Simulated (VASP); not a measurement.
**Tl2S: single point with PBE**

Tl2S:

```
Tl S
1.0
     4.05000    0.00000    0.00000
    -2.02500    3.50740    0.00000
     0.00000    0.00000    6.06333
Tl S
2 1
Cartesian
  2.0250 1.1691 1.6626
  0.0000 2.3383 4.4008
  0.0000 0.0000 0.0000
```

The cell comes from a database or a generator and needn't be the stable form of this composition.

```json
{
  "Program": "VASP 6.6.1",
  "Task": "single point",
  "Functional": "PBE",
  "Potentials or basis": "VASP PAW PBE potentials, release 64 (Tl_d, S)",
  "Cutoff": "520 eV",
  "k mesh": "6 × 6 × 4",
  "Occupations": "methfessel-paxton, width 0.005 eV",
  "Spin": "no spin polarisation"
}
```

```json
{
 "Pressure": "3.4 GPa",
 "Largest force": "0.173 eV/Å",
 "Band gap on the k mesh": "none (metal or under the smearing width)"
}
```

Forces in eV/Å, atoms in the order of the input:
```
Tl   0.000  0.000  0.173
Tl   0.000  0.000 -0.173
S    0.000  0.000  0.000
```

Stress tensor (GPa, compression positive):
```
3.58 0.00 0.00
0.00 3.58 0.00
0.00 0.00 3.12
```

Levels at points of the mesh, in eV from the Fermi level:
```tsv
k point	band 12	band 13	band 14	band 15	band 16	band 17	band 18	band 19	band 20	band 21
(0.00, 0.00, 0.00)	-6.32	-6.16	-1.55	-1.55	0.83	1.02	4.14	4.14	7.37	7.37
(0.50, 0.00, 0.00)	-6.82	-4.33	-3.17	-2.42	-1.79	-0.03	3.67	3.81	4.81	4.83
(0.00, 0.00, 0.50)	-7.81	-3.71	-1.58	-1.58	-1.50	3.84	4.32	4.84	4.84	6.04
(0.50, 0.00, 0.50)	-6.40	-5.28	-3.91	-2.26	-0.43	0.70	2.98	3.02	4.04	6.83
```

Wall time 37 s on 1 thread of Intel(R) Xeon(R) Platinum 8559C (Emerald Rapids) (shared host), peak memory 0.21 GiB.

The run has no spin-orbit coupling, so splittings on Tl are missing.
